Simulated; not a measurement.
Write the native input for the program that does the following.

* Task: single point
* Functional: PBEsol
* Potentials or basis: all-electron LAPW, scalar-relativistic
* Cutoff: 216 eV (chosen from the basis error)
* Basis error allowed: 0.002 eV/atom
* k mesh: 6 × 6 × 3
* Occupations: gaussian, width 0.05 eV
* Spin: collinear spin, program default start
* Hubbard terms: Mn d U = 7 eV

Crystal: MnBr2.

```
CELL_PARAMETERS angstrom
3.82000 0.00000 0.00000
-1.91000 3.30822 0.00000
0.00000 0.00000 6.19000
ATOMIC_POSITIONS crystal
Mn 0.00000 0.00000 0.00000
Br 0.33333 0.66667 0.25000
Br 0.66667 0.33333 0.75000
```

These files were run (other wordings do the same):

input.yaml

```yaml
crystal:
  lattice:
    - [3.82000143, 0.0, 0.0]
    - [-1.91000071, 3.30821828, 0.0]
    - [0.0, 0.0, 6.19000024]
  atoms:
    - { symbol: Mn, position: [0.0, 0.0, 0.0] }
    - { symbol: Br, position: [0.3333333333, 0.6666666667, 0.25] }
    - { symbol: Br, position: [0.6666666667, 0.3333333333, 0.75] }
kpoints:
  mp_grid: { grid: [6, 6, 3] }
scf:
  occupations: { method: gaussian, width: 0.05 }
hamiltonian:
  xc: pbesol
  pseudopotentials: { kind: all_electron, lapw: { basis_error: 0.002 } }
  hubbard:
    sites: [{ species: Mn, l: d, u_eff: 7 }]
    double_counting: fll
    projectors: ortho-atomic
magnetization:
  spin_polarized: true
output:
  forces: true
  stress: true
  eigenvalues: true
  hubbard: {}
```

Potentials or basis: all-electron LAPW, scalar-relativistic.

Run with:

```sh
$ dft run input.yaml --threads 4 --pin off --max-ram 12288MiB --backend cpu --events-out ev --progress --plain --runs-dir out
```

Results of the run:

```yaml
Pressure: 1.6 GPa
Largest_force: 0.017 eV/Å
Band_gap_on_the_k_mesh: 3.35 eV, indirect (least direct gap 3.47 eV)
Net_moment: 5.00 μB per cell
Absolute_moment: 5.00 μB per cell
Site_moments: Mn +4.76; Br +0.03 μB
```

Caveat: the magnetic state may not be the lowest; U is the effective U less J, on atomic orbitals that reach past the spheres; an odd mesh through Γ misses points on the zone boundary, where band edges often lie; the cell's inner coordinates are idealised or old, which leaves forces on the atoms; this functional lacks dispersion, which binds the layers, so the pressure and a relaxed spacing across them are unreliable.

Wall time 27 s on 4 threads of Intel(R) Xeon(R) Processor @ 2.50GHz (Skylake/Cascade Lake), on a shared host, peak memory 0.49 GiB.
